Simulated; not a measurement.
**Na3N**

**What was measured.** A measured cell of cubic Na3N (space group Pm-3m) at 293 K, from the Crystallography Open Database (2007, doi:10.1021/ic700406q), has a = 4.725 Å and 26.37 Å³/atom.

Method: PBEsol, scalar-relativistic; no spin polarisation; PAW, 420 eV, 8×8×8 k-mesh, Gaussian smearing of 0.05 eV; PAW files: the program's generated set soft_2.

```cif
data_structure
_symmetry_space_group_name_H-M 'Pm-3m'
_symmetry_Int_Tables_number 221
_cell_length_a 4.6993
_cell_length_b 4.6993
_cell_length_c 4.6993
_cell_angle_alpha 90.000
_cell_angle_beta 90.000
_cell_angle_gamma 90.000
_cell_volume 103.78
loop_
_atom_site_label
_atom_site_type_symbol
_atom_site_symmetry_multiplicity
_atom_site_Wyckoff_symbol
_atom_site_fract_x
_atom_site_fract_y
_atom_site_fract_z
_atom_site_occupancy
Na1 Na 3 d 0.50000 0.00000 0.00000 1
N1 N 1 a 0.00000 0.00000 0.00000 1
```

The chain of runs began from a measured cell (COD), expanded in volume.

The cell above was scaled in volume, its shape and atoms being fixed by the lattice's symmetry. Energies are counted from the cell above.

The cell is relaxed to zero pressure at this level.

```csv
V (Å³/atom),ΔE (meV/atom),P (GPa)
24.91,3.1,1.01
25.43,?,?
25.94,0.0,0.00
26.46,0.7,-0.43
26.98,2.8,-0.82
```

(1) Fill in the withheld row.

(2) What do the points give for the equilibrium volume, the bulk modulus and its pressure derivative (third-order Birch–Murnaghan)?

Answers:

(1) ΔE (meV/atom): 0.8, P (GPa): 0.48.

(2) V0 = 25.94 Å³/atom, B0 = 23 GPa, B0′ = 4.3.

B0·V0 = 22.7 GPa × 25.94 Å³ = 3.68 eV/atom sets the scale: near the minimum ΔE ≈ ½ B0 V0 x², with x = V/V0 − 1, and a pressure of 0.23 GPa squeezes the volume by about 1 %. At the ends of the curve: x = −4.0 % predicts 2.9 meV/atom and the run gives 3.1; x = +4.0 % predicts 3.0 meV/atom and the run gives 2.8. The lopsidedness is anharmonic: atoms resist being pushed together more than being pulled apart.

**Comparison.** The computed cell (4.699 Å, 25.94 Å³/atom) differs from the database's by −1.6 % in volume, about −0.5 % in length. PBEsol was built to cure PBE's overestimate of volumes, and the static lattice lacks thermal expansion. The run is a metal.

Time and hardware: 5 of the runs behind this (PBEsol single point; inputs of 4 atoms) took 1 to 6 s of wall time each (median 1.2 s), on 4 threads (processor not recorded). Launch command: `dft run input.yaml --threads 4 --pin off --max-ram 4096MiB --backend cpu --events-out ev --progress --plain --runs-dir out`. The program was a development build.
